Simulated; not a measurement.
# NaMgAs: computed properties

These are results of DFT PBE, scalar-relativistic, plane waves, PAW, not measurements.

Settings: cutoff 420 eV, Γ-centred mesh 6×6×4 on the computed 6-atom cell, Gaussian smearing of 0.02 eV; no spin polarisation.

The structure is relaxed at this level of theory with its symmetry kept. Whether it is the stable form of this composition wasn't checked.

Space group P4/nmm:1 (No. 129). a = 4.421 Å, b = 4.421 Å, c = 7.186 Å, α = 90.00°, β = 90.00°, γ = 90.00°
| atom | site | symmetry | x | y | z |
| --- | --- | --- | --- | --- | --- |
| Na | 2c | 4mm | 0.5000 | 0.0000 | 0.6336 |
| Mg | 2a | -4m2 | 0.0000 | 0.0000 | 0.0000 |
| As | 2c | 4mm | 0.5000 | 0.0000 | 0.2173 |

Question: Formation energy from the elements' standard states (uncorrected)?

Answer: -0.643 eV/atom.

Question: Kohn–Sham band gap?

Answer: 0.95 eV, indirect from (-0.107, 0.000, 0.000) to Γ.

Question: Löwdin character of the top 1 eV of the valence band?

Answer: As 4p 93 %, unprojected 4 %.

Question: Löwdin character of the lowest 1 eV of the conduction band?

Answer: Na 3s 55 %, As 4p 10 %, As 4s 7 %, unprojected 24 %.

Question: Electron masses at the edge by Cartesian direction of the standard setting (m_e; degenerate bands sorted by energy; no spin-orbit coupling)?

Answer: x: 0.093; y: 0.093; z: 0.16.

Question: Hole masses at the edge by Cartesian direction of the standard setting (m_e; degenerate bands sorted by energy; no spin-orbit coupling)?

Answer: x: 16; y: 0.19; z: 2.0.

Question: Bulk modulus?

Answer: 33 GPa.

Question: Its pressure derivative?

Answer: 4.2.

Question: Electronic dielectric constant xx, yy, zz of the standard setting (independent particles)?

Answer: 9.5, 9.5, 8.7.

Question: Bader charges (e)?

Answer: Na (2 in the cell) 0.81, Mg (2 in the cell) 1.50, As (2 in the cell) -2.31.

Cost: 12 runs of about 11 core-minutes in all, on Arm Neoverse V1 (shared hosts).